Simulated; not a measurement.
Input and command of a plane-wave DFT calculation:

```yaml
crystal:
  lattice:
    - [3.2420350942, 0.0, 0.0]
    - [0.0, 3.2420350942, 0.0]
    - [0.0, 0.0, 3.2420350942]
  atoms:
    - { symbol: Sn, position: [0.5, 0.5, 0.5] }
    - { symbol: Au, position: [0.0, 0.0, 0.0] }
basis:
  ecutwfc: 420
kpoints:
  mp_grid: { grid: [6, 6, 6] }
hamiltonian:
  xc: pbesol
scf:
  occupations: { method: gaussian, width: 0.1 }
output:
  forces: true
  stress: true
  eigenvalues: true
relax:
  adjacent_minimum: "off"
  f_tol: 0.05
  max_steps: 60
  cell: { stress_tol: 0.5 }
```

```bash
dft run input.yaml --threads 1 --pin off --max-ram 2560MiB --backend cpu --events-out ev --progress --plain --runs-dir out
```

Processor: Arm Neoverse V1, 1 thread, on a host shared with other jobs.

**Question.** How long does it run, and how much memory does it take?

**Answer.** About 6.6 s on 1 thread of Arm Neoverse V1, with other jobs on the host, peak memory 0.31 GiB. It solves 21 bands at 20 k points (the mesh reduced by symmetry) with about 799 plane waves (on the last cell), in 28 SCF iterations over 5 ionic steps.
